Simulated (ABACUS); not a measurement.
## SiC (Moissanite 3C) in ABACUS: convergence with basis

Input of the first run (basis SZ); the others differ in this setting and in those tied to it:

Contents of INPUT:

```
INPUT_PARAMETERS
suffix              SiC
calculation         scf
basis_type          lcao
pseudo_dir          ./
orbital_dir         ./
symmetry            1
dft_functional      pbe
ecutwfc             100
pseudo_rcut         7
nspin               1
nbands              8
ks_solver           genelpa
smearing_method     mp
smearing_sigma      0.00734986
scf_thr             1e-07
scf_nmax            100
mixing_type         broyden
mixing_beta         0.7
cal_force           1
cal_stress          1
out_mul             1
```

STRU

```
ATOMIC_SPECIES
Si 28.0850 Si.upf
C 12.0110 C.upf

NUMERICAL_ORBITAL
Si_confined-atom_7au_1s1p.orb
C_confined-atom_6au_1s1p.orb

LATTICE_CONSTANT
1.8897261246

LATTICE_VECTORS
0.0000000000 2.1790000000 2.1790000000
2.1790000000 0.0000000000 2.1790000000
2.1790000000 2.1790000000 0.0000000000

ATOMIC_POSITIONS
Direct

Si
0.0
1
0.0283340000 -0.0231180000 0.0336110000 1 1 1

C
0.0
1
0.7004910000 0.8022890000 0.7520680000 1 1 1
```

Contents of KPT:

```
K_POINTS
0
Gamma
7 7 7 0 0 0
```

Potentials or basis: unnamed-code NC PBE, SZ LCAO (the cutoffs set its grid).

The run is started by

```console
$ OMP_NUM_THREADS=1 mpirun -np 4 abacus > log
```

The cell isn't the ideal one: atoms moved at random.

Hardware: 4 MPI ranks on AMD EPYC 7571, on a shared host.

The values tried are SZ, DZP, TZDP, pw, loosest first. From which on does the gap on the mesh stay within 0.01 eV of the tightest run that finished?

From TZDP on.

```tsv
basis	energy less the tightest run, at zero smearing (meV/atom)	pressure (GPa)	largest force (eV/Å)	gap on the mesh (eV)	SCF cycles	CPU time (s)
SZ	1204.89	34.22	6.937	2.110	9	28
DZP	191.22	15.38	5.571	0.434	9	57
TZDP	30.29	11.87	5.326	0.468	9	140
pw	0.00	11.41	5.255	0.463	7	160
```

Not settled before the last step: the energy (to 1 meV/atom), the pressure (to 0.1 GPa), the largest force (to 0.005 eV/Å). The tightest run that finished is the yardstick and may itself not be fully converged.

Caveat, for the tightest run too: an odd mesh through Γ misses points on the zone boundary, where band edges often lie.
